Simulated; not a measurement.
## CuO: the effect of functional

The system is CuO.

```
Cu O
1.0
     1.99097   -2.15355    0.00000
     1.99097    2.15355    0.00000
     0.00000    0.00000    5.15593
Cu O
2 2
Direct
  0.50000 0.00000 0.00000
  0.00000 0.50000 0.50000
  0.50000 0.50000 0.25000
  0.50000 0.50000 0.75000
```

Measurements of this composition are mostly on another form, of space group No. 15.

Alike in all runs:

| Property | Result |
| --- | --- |
| Program | unnamed code |
| Task | projected density of states |
| Potentials or basis | built-in PAW |
| k mesh | 5 × 5 × 3 |
| Occupations | fermi-dirac, width 0.05 eV |
| Spin | no spin polarisation |

```csv
functional,cutoff,pressure (GPa)
LDA,420 eV (not typed: the program's choice for these potentials),-12.4
PBE,420 eV (not typed: the program's choice for these potentials),1.2
PBEsol,420 eV (not typed: the program's choice for these potentials),-6.2
RPBE,420 eV (not typed: the program's choice for these potentials),6.3
revPBE,420 eV (not typed: the program's choice for these potentials),4.9
BLYP,420 eV (not typed: the program's choice for these potentials),7.0
r2SCAN,500 eV (not typed: the program's choice for these potentials),?
HSE06,420 eV (not typed: the program's choice for these potentials),-3.3
PBE0,420 eV (not typed: the program's choice for these potentials),-3.6
r2SCAN0,500 eV (not typed: the program's choice for these potentials),-7.3
```

What does the run with functional r2SCAN give?

Pressure -5.1 GPa.

Caveats: all runs use coarse meshes; the run has no spin polarisation; the PAW data sets come from PBE, with cores solved anew for the run's functional, which leaves a small shift of forces and pressure (some runs); semilocal functionals often make such compounds metallic where correlation or magnetic order opens a gap, which also shifts bond lengths (some runs); the thresholds are loose for stress (some runs).

Timing: 10 timed runs behind this (inputs of 4 atoms) took 2.6 to 41 s of wall time each (median 2.8 s), on 2 threads of Arm Neoverse V1. Launch command: `dft run input.yaml --threads 2 --pin off --max-ram 5632MiB --backend cpu --events-out ev --progress --plain --runs-dir out`. The hosts were shared, so the times are rough. The program was a development build.
